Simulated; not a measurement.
# AgI: what changed settings do, part 2 of 2

Aim: change settings of a sound input for AgI at random, sound and unsound, see how each run ends, and step back from each failure until it runs.

DFT PBE, scalar-relativistic, plane waves, PAW for the reference; the trials change it, as their inputs show.

These settings were drawn at random to show what each does; none of the numbers is a converged property of the crystal.

The input of step 2, to which the differences refer:

```yaml
crystal:
  lattice:
    - [0.0, 3.0845, 3.0845]
    - [3.0845, 0.0, 3.0845]
    - [3.0845, 3.0845, 0.0]
  atoms:
    - { symbol: Ag, position: [0.0, 0.0, 0.0] }
    - { symbol: I, position: [0.5, 0.5, 0.5] }
basis:
  ecutwfc: 420
kpoints:
  mp_grid: { grid: [4, 4, 4] }
hamiltonian:
  xc: pbe
scf:
  occupations: { method: gaussian, width: 0.1 }
output:
  forces: true
  stress: true
  eigenvalues: true
```

## Step 8: Trial 5

input.yaml reads:

```yaml
crystal:
  lattice:
    - [0.0, 3.0845, 3.0845]
    - [3.0845, 0.0, 3.0845]
    - [3.0845, 3.0845, 0.0]
  atoms:
    - { symbol: Ag, position: [0.0, 0.0, 0.0] }
    - { symbol: I, position: [0.5, 0.5, 0.5] }
  symmetry: { tolerance: 0.001 }
basis:
  ecutwfc: 420
kpoints:
  mp_grid: { grid: [1, 3, 1], shift: [0.5, 0.5, 0] }
hamiltonian:
  xc: pbe
  dispersion: d3bjatm
scf:
  occupations: { method: fermi_dirac, width: "3000 K" }
  max_iter: 100
output:
  forces: true
  stress: true
  eigenvalues: true
```

Command:

```console
> dft run input.yaml --threads 1 --pin off --max-ram 1331MiB --backend cpu --events-out ev --progress --plain --runs-dir out
```

Standard output (excerpt; [...] marks lines left out):

```text
Warning: crystal.symmetry: narrowed to the stabiliser of the k-point mesh — unitary ops 48 → 4; excluded 44 operations that carry a point of the 1×3×1 mesh (shift [0.5, 0.5, 0]) off the mesh (the run samples exactly the mesh kpoints.mp_grid names, as under crystal.symmetry.detect: false, [...]
Warning: RAYON_NUM_THREADS=1 ignored (pool sized by the plan → 1); use --threads N
band count auto-derived: 23 (N_el = 36.0; filled up to band 18; 22 by the electrons, moments and atoms)
[...]
Pseudopotentials: kind: paw
Pseudopotential: Ag, paw, valence charge 19, recommended cutoff 420 eV (normal), Ag.paw
Pseudopotential: I, paw, valence charge 17, recommended cutoff 420 eV (normal), I.paw
Functional definition: PBE
[...]
Crystal: 2 atoms, lattice volume = 58.693 Å³
Basis set: ecut = 420 eV, 1139 PW (Γ), exchange–correlation on 60×60×60 points (8 copies of the dense FFT grid, shifted against one another)
Bands: 23, of which v1, the nominal top of the filled ones, is band 18 counted from 1 (17 counted from 0)
Symmetry: 4 space group operations
k-points: 2 of 3
[...]
SCF iter   1: F=—  HF=-15104.864060 eV  |F-HF|=—  |Δ(HF+E_count)|=         —  Δρ=1.56e-2  dr2=1.10e-1  ethr=1.77e-3  ⟨swp⟩=6.0  Hψ=204  notcnv=0
[...]
SCF iter   7: F=-15104.867539 eV  HF=-15104.867539 eV  |F-HF|=1.76e-8  |Δ(HF+E_count)|=   4.42e-7  Δρ=6.58e-6  dr2=1.14e-8  ethr=2.78e-10  ⟨swp⟩=6.0  Hψ=198  notcnv=0
[...]
SCF converged after 7 iterations
Free energy (F): -15104.867539 eV
[...]
E sigma→0 (E₀):  -15104.790031 eV
Entropy (-TS):   -0.155016 eV (-77.508 meV/atom)
Fermi energy:    9.056837 eV
[...]
--- Forces (eV/Å), atoms counted from 1 ---
  atom   1  Ag    -0.00000000    -0.00000000     0.00000000
  atom   2  I      0.00000000     0.00000000     0.00000000
[...]
--- Stress (GPa, compression-positive) ---
       -1.237518       1.746183      -0.673807
        1.746183      -1.237518       0.673807
       -0.673808       0.673808      -6.139197
  P = ⅓ Tr σ = -2.8714 GPa (-28.714 kbar)
--- Band table (eV) ---
  k-point 0: bands = ["-81.5859", "-45.1822", "-45.1538", "-45.0041", "-36.0877", "-36.0579", "-35.9836", "-35.8366", "-35.8350", "-3.4572", "4.1765", "4.9747", "4.9752", "5.8871", "6.0478", "6.2982", "8.0462", "8.2363", "12.2994", "13.6434", "15.1843", "16.0805", "18.2927"]
[...]
```

Wall time 1.7 s (1 thread of an x86-64 CPU, shared host); peak memory 0.31 GiB.

The run converges in 7 SCF iterations on 2 irreducible k-points: pressure -2.87 GPa, gap between the k-points 1.34 eV. It warns that the mesh lowers the symmetry.

## Step 9: Trial 6

input.yaml reads:

```yaml
crystal:
  lattice:
    - [0.0, 3.0086206591, 3.0086206591]
    - [3.0086206591, 0.0, 3.0086206591]
    - [3.0086206591, 3.0086206591, 0.0]
  atoms:
    - { symbol: Ag, position: [0.0, 0.0, 0.0] }
    - { symbol: I, position: [0.5, 0.5, 0.5] }
basis:
  ecutwfc: 420
kpoints:
  mp_grid: { grid: [2, 2, 2] }
hamiltonian:
  xc: pbe
scf:
  occupations: { method: methfessel_paxton, width: "0.005 Ry" }
  n_extra_bands: 0
  convergence: { dr2_threshold: "1e-3 eV" }
  max_iter: 66
output:
  forces: true
  stress: true
  eigenvalues: true
```

Command:

```console
> dft run input.yaml --threads 1 --pin off --max-ram 1331MiB --backend cpu --events-out ev --progress --plain --runs-dir out
```

Standard output:

```text
Error: inconsistent input (scf.n_extra_bands, scf.occupations.method): n_bands = 18 leaves no empty band above the 18 bands per channel that the deck's 36 electrons occupy, and the occupations search for the Fermi level (a smearing at a finite width, or tetrahedra): a level found among occupied bands alone can fill a metal as an insulator; raise scf.n_extra_bands until at least 19 bands are solved (omitted, it auto-derives to 22) (see scf.n_extra_bands in the input reference)
```

It took 0.2 s on 1 thread, shared host; peak memory 0.08 GiB.

The program refuses the input.

## Step 10: Trial 6, with the band count set back

input.yaml, as its differences from that of step 9:

```diff
@@ -16,3 +16,2 @@
   occupations: { method: methfessel_paxton, width: "0.005 Ry" }
-  n_extra_bands: 0
   convergence: { dr2_threshold: "1e-3 eV" }
```

Command:

```console
> dft run input.yaml --threads 1 --pin off --max-ram 1331MiB --backend cpu --events-out ev --progress --plain --runs-dir out
```

Standard output (excerpt; [...] marks lines left out):

```text
Warning: scf.convergence.dr2_threshold = 1e-3 eV is looser than this run's default, which is 1e-7 eV or tighter. The error in the forces grows as the threshold's square root, so leave the key out unless less accurate forces are enough
Warning: output.stress: scf.convergence.dr2_threshold = 1e-3 eV is looser than the 2e-10 eV advised for a printed stress (1e-10 eV for each atom of the cell: 2). What an SCF threshold leaves in a stress goes as its square root, and in the free energy as the threshold itself, and one [...]
Warning: RAYON_NUM_THREADS=1 ignored (pool sized by the plan → 1); use --threads N
[...]
Pseudopotentials: kind: paw
Pseudopotential: Ag, paw, valence charge 19, recommended cutoff 420 eV (normal), Ag.paw
Pseudopotential: I, paw, valence charge 17, recommended cutoff 420 eV (normal), I.paw
Functional definition: PBE
[...]
Crystal: 2 atoms, lattice volume = 54.467 Å³
Basis set: ecut = 420 eV, 1067 PW (Γ), exchange–correlation on 60×60×60 points (8 copies of the dense FFT grid, shifted against one another)
Bands: 22, of which v1, the nominal top of the filled ones, is band 18 counted from 1 (17 counted from 0)
Symmetry: 48 space group operations
Space group: Fm-3m (ITA 225), of the structure as read, at distance tolerance 3.8e-5 Å
k-points: 3 of 8
[...]
WARN: on these k-points the computed levels leave a gap of 0.3142 eV at the electron count, 4.6 widths of the methfessel_paxton smearing (0.0680 eV); against the step filling of these same bands (every level under the gap full, every level over it empty) smearing changes [...]
SCF converged after 4 iterations
Stability not checked: this state was not tested for a lower state beside it, because cold or Methfessel-Paxton smearing, or corrected tetrahedra, fill the levels in a way that the test cannot read (fill_not_monotonic; see scf.lower_state_search)
Free energy (F): -15102.425131 eV
[...]
E sigma→0 (E₀):  -15102.425400 eV
Entropy (-TS):   0.001077 eV (0.538 meV/atom)
Fermi energy:    10.506712 eV
Step filling:    the computed levels leave a gap of 0.3142 eV = 4.6 smearing widths at the electron count; against every level under it full and every level over it empty, smearing changes F+E_penalty+E_count by +0.095 meV and its σ→0 estimate by -0.174 meV
[...]
--- Forces (eV/Å), atoms counted from 1 ---
  atom   1  Ag    -0.00000000     0.00000000     0.00000000
  atom   2  I     -0.00000000    -0.00000000    -0.00000000
[...]
--- Stress (GPa, compression-positive) ---
       10.827556      -0.000000      -0.000000
        0.000000      10.827556       0.000000
       -0.000000       0.000000      10.827556
  P = ⅓ Tr σ = 10.8276 GPa (108.276 kbar)
--- Band table (eV) ---
[... band rows left out ...]
[...]
```

Run time: 1.6 s. Hardware: 1 thread of an x86-64 CPU, shared host; peak memory 0.31 GiB.

The run converges in 4 SCF iterations on 3 irreducible k-points: energy 678 meV per atom above the reference, pressure 10.83 GPa, gap between the k-points 0.31 eV. It warns that the SCF threshold is loose for the forces; that the typed SCF threshold is loose for the stress.

## Step 11: Trial 7

input.yaml, as its differences from that of step 2:

```diff
@@ -10,2 +10,3 @@
   ecutwfc: 420
+  ecutrho_ratio: 2
 kpoints:
@@ -15,3 +16,5 @@
 scf:
-  occupations: { method: gaussian, width: 0.1 }
+  occupations: { method: fermi_dirac, width: "1000 K" }
+  max_iter: 30
+  convergence: { dr2_threshold: "1e-8 eV" }
 output:
```

Command:

```console
> dft run input.yaml --threads 1 --pin off --max-ram 1331MiB --backend cpu --events-out ev --progress --plain --runs-dir out
```

Standard output (excerpt; [...] marks lines left out):

```text
Warning: basis.ecutrho_ratio = 2 (ecutrho = 840 eV) is below the records' recommended 1680 eV
Warning: output.stress: scf.convergence.dr2_threshold = 1e-8 eV is looser than the 2e-10 eV advised for a printed stress (1e-10 eV for each atom of the cell: 2). What an SCF threshold leaves in a stress goes as its square root, and in the free energy as the threshold itself, and one [...]
settings of this run that can trade accuracy for cost: basis.ecutrho_ratio < 4. Do not mix this run's numbers with those of runs without the same settings; the input reference describes each key
Warning: RAYON_NUM_THREADS=1 ignored (pool sized by the plan → 1); use --threads N
[...]
Pseudopotentials: kind: paw
Pseudopotential: Ag, paw, valence charge 19, recommended cutoff 420 eV (normal), Ag.paw
Pseudopotential: I, paw, valence charge 17, recommended cutoff 420 eV (normal), I.paw
Functional definition: PBE
[...]
Crystal: 2 atoms, lattice volume = 58.693 Å³
Basis set: ecut = 420 eV, 1139 PW (Γ), exchange–correlation on 60×60×60 points (8 copies of the dense FFT grid, shifted against one another)
[...]
Symmetry: 48 space group operations
Space group: Fm-3m (ITA 225), of the structure as read, at distance tolerance 3.9e-5 Å
k-points: 8 of 64
[...]
SCF iter   1: F=—  HF=-15103.783173 eV  |F-HF|=—  |Δ(HF+E_count)|=         —  Δρ=5.04e-4  dr2=3.71e-5  ethr=1.77e-3  ⟨swp⟩=6.2  Hψ=828  notcnv=0
[...]
SCF iter   6: F=-15103.783162 eV  HF=-15103.783162 eV  |F-HF|=7.46e-9  |Δ(HF+E_count)|=   4.43e-8  Δρ=1.74e-6  dr2=8.40e-10  ethr=2.78e-11  ⟨swp⟩=6.0  Hψ=748  notcnv=0
[...]
SCF converged after 6 iterations
Free energy (F): -15103.783162 eV
[...]
E sigma→0 (E₀):  -15103.781899 eV
Entropy (-TS):   -0.002526 eV (-1.263 meV/atom)
Fermi energy:    9.240043 eV
[...]
--- Forces (eV/Å), atoms counted from 1 ---
  atom   1  Ag     0.00000000     0.00000000     0.00000000
  atom   2  I     -0.00000000     0.00000000    -0.00000000
[...]
--- Stress (GPa, compression-positive) ---
        0.164568       0.000000       0.000000
        0.000000       0.164568      -0.000000
        0.000000       0.000000       0.164568
  P = ⅓ Tr σ = 0.1646 GPa (1.646 kbar)
--- Band table (eV; the first three rows and the last of 8) ---
[... band rows left out ...]
[...]
settings of this run that can trade accuracy for cost: basis.ecutrho_ratio < 4. Do not mix this run's numbers with those of runs without the same settings; the input reference describes each key
```

It took 2.2 s on 1 thread of an x86-64 CPU, shared host; peak memory 0.31 GiB.

The run converges in 6 SCF iterations on 8 irreducible k-points: energy 0.44 meV per atom below the reference, pressure 0.16 GPa, gap between the k-points 0.72 eV. It warns that the density cutoff lies under the recommended one; that the typed SCF threshold is loose for the stress.

## Step 12: Results

What follows sums up all 2 parts.

```
trial                                                                                   keys drawn  first outcome        set back  last run, energy against the reference (per atom)  its CPU time
    1                                                                              the occupations      converged            none                                           0.00 meV         1.8 s
    2                                                                   the solver, the functional      converged            none                                                n/a         2.5 s
    3                                            the band count, the spin settings, the functional        refused  the band count                                                n/a         4.1 s
    4                                                                 the band count, the k-points      converged            none                                            567 meV         1.5 s
    5  the dispersion correction, the SCF limits, the k-points, the occupations, the symmetry keys      converged            none                                                n/a         1.7 s
    6                 the band count, the structure, the SCF limits, the k-points, the occupations        refused  the band count                                            678 meV         1.6 s
    7                                          the SCF limits, the occupations, the density cutoff      converged            none                                          -0.44 meV         2.2 s
```

Of the 7 drawn inputs in this table 5 converged at once. Energies (at zero smearing) are compared only where functional, U, dispersion, potentials, charge, fields and number of atoms are the reference's. Settings here are deliberately varied, not converged.
